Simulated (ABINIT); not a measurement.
# ErAlO3 (Pm-3m) in ABINIT: single point with PBE

Aim: the single point of ErAlO3 with PBE.

Everything below comes from runs of ABINIT 10.8.3 (patched build). Logs are shortened: lines on timing, memory, paths and dates and some standing lists are left out, and cuts for length are marked. The log counts tension as positive stress, the text compression.

### Step 1. The crystal as given

The structure is cubic, space group Pm-3m (No. 221). The conventional cell has a = 3.695 Å, b = 3.695 Å, c = 3.695 Å, α = 90.00°, β = 90.00°, γ = 90.00°. Er (site symmetry m-3m) is surrounded by 12 O at 2.61 Å. Around Al (site symmetry m-3m) lie 6 O at 1.85 Å. O (site symmetry 4/mmm) is surrounded by 2 Al at 1.85 Å.

The cell comes from a database or a generator and needn't be the stable form of this composition.

### Step 2. Single point, PBE, collinear spin, ferromagnetic start

Contents of run.abi:

```
# Pseudopotentials
pp_dirpath "./"
pseudos "Er.GGA_PBE-JTH.xml, Al.GGA_PBE-JTH.xml, O.GGA_PBE-JTH.xml"

# Structure
acell 6.9834073045 6.9834073045 6.9834073045
rprim
     1.0000000000     0.0000000000     0.0000000000
     0.0000000000     1.0000000000     0.0000000000
     0.0000000000     0.0000000000     1.0000000000
ntypat 3
znucl 68 13 8
natom 5
typat 1 2 3 3 3
xred
     0.0000000000     0.0000000000     0.0000000000
     0.5000000000     0.5000000000     0.5000000000
     0.0000000000     0.5000000000     0.5000000000
     0.5000000000     0.0000000000     0.5000000000
     0.5000000000     0.5000000000     0.0000000000

# Plane-wave basis
ecut 23.0
pawecutdg 45.0
pawxcdev 0

# k points
kptopt 1
ngkpt 7 7 7
nshiftk 1
shiftk 0.0 0.0 0.0

# Exchange and correlation
ixc 11

# Bands and occupations
nband 30
occopt 3
tsmear 0.05 eV

# Spin
nsppol 2
spinat
     0.0000000000     0.0000000000     7.0000000000
     0.0000000000     0.0000000000     0.0000000000
     0.0000000000     0.0000000000     0.0000000000
     0.0000000000     0.0000000000     0.0000000000
     0.0000000000     0.0000000000     0.0000000000

# SCF cycle
nstep 100
tolvrs 1.0e-9

# Output
iomode 3
prtwf 0
prtden 0
prteig 0
prtebands 0
enunit 1
```

Potentials or basis: JTH PAW PBE v2.0.

The run is started by

```sh
abinit run.abi > log 2>&1
```

run.abo:

```text
.Version 10.8.3 of ABINIT
 Symmetries : space group Pm -3 m (#221); Bravais cP (primitive cubic)
================================================================================
 Values of the parameters that define the memory need of the present run
     intxc =       0    ionmov =       0      iscf =      17    lmnmax =      32
     lnmax =       8     mgfft =      32  mpssoang =       4    mqgrid =    3001
     natom =       5  nloc_mem =       2    nspden =       2   nspinor =       1
    nsppol =       2      nsym =      48    n1xccc =       1    ntypat =       3
    occopt =       3   xclevel =       2
       mpw =        1813          nfft =       32768          nkpt =          20
 PAW method is used; the additional fine FFT grid is defined by:
   mgfftf=        45    nfftf =     91125
================================================================================
================================================================================

--------------------------------------------------------------------------------
------------- Echo of variables that govern the present computation ------------
--------------------------------------------------------------------------------
 -outvars: echo values of preprocessed input variables --------
            acell      6.9834073045E+00  6.9834073045E+00  6.9834073045E+00 Bohr
              amu      1.67260000E+02  2.69815390E+01  1.59994000E+01
             ecut      2.30000000E+01 Hartree
           enunit           1
              ixc          11
         kptrlatt        7    0    0      0    7    0      0    0    7
          kptrlen      4.88838511E+01
            natom           5
            nband          30
            ngfft          32      32      32
          ngfftdg          45      45      45
             nkpt          20
           nspden           2
           nsppol           2
            nstep         100
             nsym          48
           ntypat           3
           occopt           3
        pawecutdg      4.50000000E+01 Hartree
         pawxcdev           0
           prtden           0
        prtebands           0
           prteig           0
            prtwf           0
          spgroup         221
           spinat      0.0000000000E+00  0.0000000000E+00  7.0000000000E+00
                       0.0000000000E+00  0.0000000000E+00  0.0000000000E+00
                       0.0000000000E+00  0.0000000000E+00  0.0000000000E+00
                       0.0000000000E+00  0.0000000000E+00  0.0000000000E+00
                       0.0000000000E+00  0.0000000000E+00  0.0000000000E+00
           tolvrs      1.00000000E-09
           tsmear      1.83746611E-03 Hartree
            typat      1  2  3  3  3
           useylm           1
           xangst      0.0000000000E+00  0.0000000000E+00  0.0000000000E+00
                       1.8477299987E+00  1.8477299987E+00  1.8477299987E+00
                       0.0000000000E+00  1.8477299987E+00  1.8477299987E+00
                       1.8477299987E+00  0.0000000000E+00  1.8477299987E+00
                       1.8477299987E+00  1.8477299987E+00  0.0000000000E+00
            xcart      0.0000000000E+00  0.0000000000E+00  0.0000000000E+00
                       3.4917036523E+00  3.4917036523E+00  3.4917036523E+00
                       0.0000000000E+00  3.4917036523E+00  3.4917036523E+00
                       3.4917036523E+00  0.0000000000E+00  3.4917036523E+00
                       3.4917036523E+00  3.4917036523E+00  0.0000000000E+00
             xred      0.0000000000E+00  0.0000000000E+00  0.0000000000E+00
                       5.0000000000E-01  5.0000000000E-01  5.0000000000E-01
                       0.0000000000E+00  5.0000000000E-01  5.0000000000E-01
                       5.0000000000E-01  0.0000000000E+00  5.0000000000E-01
                       5.0000000000E-01  5.0000000000E-01  0.0000000000E+00
            znucl       68.00000   13.00000    8.00000

================================================================================

 chkinp: Checking input parameters for consistency.

================================================================================
== DATASET  1 ==================================================================

--- !DatasetInfo
iteration_state: {dtset: 1, }
dimensions: {natom: 5, nkpt: 20, mband: 30, nsppol: 2, nspinor: 1, nspden: 2, mpw: 1813, }
cutoff_energies: {ecut:  23.0, pawecutdg:  45.0, }
electrons: {nelect:   4.30000000E+01, charge:   0.00000000E+00, occopt:   3.00000000E+00, tsmear:   1.83746611E-03, }
meta: {optdriver: 0, ionmov: 0, optcell: 0, iscf: 17, paral_kgb: 0, }
...

 Exchange-correlation functional for the present dataset will be:
  GGA: Perdew-Burke-Ernzerhof functional - ixc=11
  J.P.Perdew, K.Burke, M.Ernzerhof, PRL 77, 3865 (1996)

 Real(R)+Recip(G) space primitive vectors, cartesian coordinates (Bohr,Bohr^-1):
[... 106 lines left out ...]
- [  5.0000E-01,   5.0000E-01,   0.0000E+00,  O]
cartesian_forces: # hartree/bohr
- [ -0.00000000E+00,  -0.00000000E+00,  -0.00000000E+00, ]
- [ -0.00000000E+00,  -0.00000000E+00,  -0.00000000E+00, ]
- [ -0.00000000E+00,  -0.00000000E+00,  -0.00000000E+00, ]
- [ -0.00000000E+00,  -0.00000000E+00,  -0.00000000E+00, ]
- [ -0.00000000E+00,  -0.00000000E+00,  -0.00000000E+00, ]
force_length_stats: {min:   0.00000000E+00, max:   0.00000000E+00, mean:   0.00000000E+00, }
...

 Integrated electronic and magnetization densities in atomic spheres:
 ------------------------------------------------------------------------------------------------------------
 Radius=ratsph(iatom), smearing ratsm=  0.0000. Diff(up-dn)=approximate z local magnetic moment.
    Atom    Radius    up_density   dn_density  Total(up+dn)  Diff(up-dn)
    1 Er   2.51982    11.169293     8.360226     19.529519     2.809067
    2 Al   1.90363     0.480170     0.481971      0.962141    -0.001801
    3  O   1.41465     2.340984     2.288668      4.629652     0.052316
    4  O   1.41465     2.340984     2.288668      4.629652     0.052316
    5  O   1.41465     2.340984     2.288668      4.629652     0.052316
 ------------------------------------------------------------------------------------------------------------
  Sum:                18.672415    15.708201     34.380616     2.964213
 Total magnetization (from the atomic spheres):                2.964213
 Total magnetization (exact up - dn):                          2.997560

================================================================================

 ----iterations are completed or convergence reached----

 Mean square residual over all n,k,spin=   89.962E-13; max=  42.878E-11
 reduced coordinates (array xred) for    5 atoms
       0.000000000000      0.000000000000      0.000000000000
       0.500000000000      0.500000000000      0.500000000000
       0.000000000000      0.500000000000      0.500000000000
       0.500000000000      0.000000000000      0.500000000000
       0.500000000000      0.500000000000      0.000000000000
 rms dE/dt=  0.0000E+00; max dE/dt=  0.0000E+00; dE/dt below (all hartree)
    1       0.000000000000      0.000000000000      0.000000000000
    2       0.000000000000      0.000000000000      0.000000000000
    3       0.000000000000      0.000000000000      0.000000000000
    4       0.000000000000      0.000000000000      0.000000000000
    5       0.000000000000      0.000000000000      0.000000000000

 cartesian coordinates (angstrom) at end:
    1      0.00000000000000     0.00000000000000     0.00000000000000
    2      1.84772999874395     1.84772999874395     1.84772999874395
    3      0.00000000000000     1.84772999874395     1.84772999874395
    4      1.84772999874395     0.00000000000000     1.84772999874395
    5      1.84772999874395     1.84772999874395     0.00000000000000

 cartesian forces (hartree/bohr) at end:
    1     -0.00000000000000    -0.00000000000000    -0.00000000000000
    2     -0.00000000000000    -0.00000000000000    -0.00000000000000
    3     -0.00000000000000    -0.00000000000000    -0.00000000000000
    4     -0.00000000000000    -0.00000000000000    -0.00000000000000
    5     -0.00000000000000    -0.00000000000000    -0.00000000000000
 frms,max,avg= 0.0000000E+00 0.0000000E+00   0.000E+00  0.000E+00  0.000E+00 h/b

 cartesian forces (eV/Angstrom) at end:
    1     -0.00000000000000    -0.00000000000000    -0.00000000000000
    2     -0.00000000000000    -0.00000000000000    -0.00000000000000
    3     -0.00000000000000    -0.00000000000000    -0.00000000000000
    4     -0.00000000000000    -0.00000000000000    -0.00000000000000
    5     -0.00000000000000    -0.00000000000000    -0.00000000000000
 frms,max,avg= 0.0000000E+00 0.0000000E+00   0.000E+00  0.000E+00  0.000E+00 e/A
 length scales=  6.983407304500  6.983407304500  6.983407304500 bohr
              =  3.695459997488  3.695459997488  3.695459997488 angstroms
 Fermi (or HOMO) energy (eV) =   6.07136   Average Vxc (eV)= -11.70049
 Eigenvalues (   eV  ) for nkpt=  20  k points, SPIN UP:
 kpt#   1, nband= 30, wtk=  0.00292, kpt=  0.0000  0.0000  0.0000 (reduced coord)
 -43.38247  -17.11338  -17.11338  -17.11338  -13.23815  -10.57029  -10.57029    0.61217
   0.61217    0.61217    2.60463    2.60463    2.60463    3.70179    3.88928    3.88928
   3.88928    4.75967    4.75967    4.75967    5.30232    5.30232    5.30232    9.37943
   9.37943   11.01072   11.28335   11.28335   11.28335   14.56864
 prteigrs : prtvol=0 or 1, do not print more k-points.

 Eigenvalues (   eV  ) for nkpt=  20  k points, SPIN DOWN:
 kpt#   1, nband= 30, wtk=  0.00292, kpt=  0.0000  0.0000  0.0000 (reduced coord)
 -42.13474  -16.24309  -16.24309  -16.24309  -13.14829  -10.46814  -10.46814    0.69384
   0.69384    0.69384    4.28465    4.28465    4.28465    4.84522    5.17429    5.17429
   5.17429    5.60981    5.60981    5.60981    6.73933    6.73933    6.73933    9.54534
   9.54534   11.17087   11.58467   11.58467   11.58467   14.59573
 prteigrs : prtvol=0 or 1, do not print more k-points.

--- !EnergyTerms
iteration_state     : {dtset: 1, }
comment             : Components of total free energy in Hartree
kinetic             :  3.50900527660220E+01
hartree             :  5.35214229911800E+01
xc                  : -1.52088596992439E+01
Ewald energy        : -1.72452616675367E+02
psp_core            :  1.25309707841922E+01
local_psp           : -1.28895731181441E+02
PAW spherical_terms : -3.02027965866487E+01
internal            : -2.45617557601307E+02
'-kT*entropy'       : -3.05258205705413E-05
total_energy        : -2.45617588127127E+02
total_energy_eV     : -6.68359505933354E+03
...

--- !EnergyTermsDC
iteration_state     : {dtset: 1, }
comment             : '"Double-counting" decomposition of free energy'
band_energy         : -5.75271599499495E+00
Ewald energy        : -1.72452616675367E+02
psp_core            :  1.25309707841922E+01
xc_dc               : -4.92341614990052E+01
PAW spherical_terms : -3.07090367240383E+01
internal            : -2.45617560109214E+02
'-kT*entropy'       : -3.05258205705413E-05
total_energy_dc     : -2.45617590635034E+02
total_energy_dc_eV  : -6.68359512757716E+03
...

--- !EnergyTermsWithPAWCore
iteration_state     : {dtset: 1, }
comment             : 'Components of total free energy, including PAW core contributions'
Total energy        : -1.35554164638793E+04
Total energy DC     : -1.35554164663872E+04
Total energy (eV)   : -3.68861673123750E+05
Total energy DC (eV): -3.68861673191994E+05
...

 Cartesian components of stress tensor (hartree/bohr^3)
  sigma(1 1)= -1.92124315E-04  sigma(3 2)=  0.00000000E+00
  sigma(2 2)= -1.92124315E-04  sigma(3 1)=  0.00000000E+00
  sigma(3 3)= -1.92124315E-04  sigma(2 1)=  0.00000000E+00

-Cartesian components of stress tensor (GPa)         [Pressure=  5.6525E+00 GPa]
- sigma(1 1)= -5.65249251E+00  sigma(3 2)=  0.00000000E+00
- sigma(2 2)= -5.65249251E+00  sigma(3 1)=  0.00000000E+00
- sigma(3 3)= -5.65249251E+00  sigma(2 1)=  0.00000000E+00

== END DATASET(S) ==============================================================
================================================================================

 -outvars: echo values of variables after computation  --------
            acell      6.9834073045E+00  6.9834073045E+00  6.9834073045E+00 Bohr
           etotal     -2.4561759064E+02
            fcart     -0.0000000000E+00 -0.0000000000E+00 -0.0000000000E+00
                      -0.0000000000E+00 -0.0000000000E+00 -0.0000000000E+00
                      -0.0000000000E+00 -0.0000000000E+00 -0.0000000000E+00
                      -0.0000000000E+00 -0.0000000000E+00 -0.0000000000E+00
                      -0.0000000000E+00 -0.0000000000E+00 -0.0000000000E+00
           strten     -1.9212431541E-04 -1.9212431541E-04 -1.9212431541E-04
                       0.0000000000E+00  0.0000000000E+00  0.0000000000E+00
           xangst      0.0000000000E+00  0.0000000000E+00  0.0000000000E+00
                       1.8477299987E+00  1.8477299987E+00  1.8477299987E+00
                       0.0000000000E+00  1.8477299987E+00  1.8477299987E+00
                       1.8477299987E+00  0.0000000000E+00  1.8477299987E+00
                       1.8477299987E+00  1.8477299987E+00  0.0000000000E+00
             xred      0.0000000000E+00  0.0000000000E+00  0.0000000000E+00
                       5.0000000000E-01  5.0000000000E-01  5.0000000000E-01
                       0.0000000000E+00  5.0000000000E-01  5.0000000000E-01
                       5.0000000000E-01  0.0000000000E+00  5.0000000000E-01
                       5.0000000000E-01  5.0000000000E-01  0.0000000000E+00
 Calculation completed.
```

Run time: 5.8 min. Hardware: 1 thread of Arm Neoverse V2, shared host; peak memory 0.21 GiB.

Results:

```yaml
Free_energy: -6683.5951 eV
Pressure: 5.7 GPa
Band_gap_on_the_k_mesh: 0.48 eV, indirect (least direct gap 0.70 eV)
Net_moment: 3.00 μB per cell
Site_moments: Er +2.81; Al -0.00; O +0.05 μB
Valence_electrons_inside_the_program's_atomic_spheres: Er 19.53; Al 0.96; O 4.63
```

Levels at points of the mesh, in eV from the valence-band top:
Spin up:
```tsv
k point	band 20	band 21	band 22	band 23	band 24	band 25	band 26	band 27
(0.00, 0.00, 0.00)	-1.15	-0.61	-0.61	-0.61	3.46	3.46	5.10	5.37
```
Spin down:
```
           k point  band 18  band 19  band 20  band 21  band 22  band 23
(0.00, 0.00, 0.00)    -0.30    -0.30    -0.30     0.82     0.82     0.82
```

Caveat: the magnetic or orbital state may not be the lowest; spin-orbit coupling is left out, which moves the levels of the heavy elements; an odd mesh through Γ misses points on the zone boundary, where band edges often lie; without U or exact exchange the f levels are misplaced, which can close gaps and shift moments and volumes.

### Step 3. The reference run

An earlier run on the cell as given: functional PBE; potentials or basis JTH PAW PBE v2.0; cutoff 626 eV; k mesh 7 × 7 × 7; occupations fermi-dirac, width 0.05 eV; collinear spin, ferromagnetic start; starting moments [3.0, 0.0, 0.0, 0.0, 0.0] μB.

* Pressure: 7.4 GPa
* Band gap on the k mesh: none (metal or under the smearing width)
* Net moment: -0.08 μB per cell
* Site moments: Er +0.16; Al +0.00; O -0.07 μB
* Valence electrons inside the program's atomic spheres: Er 19.59; Al 0.96; O 4.62
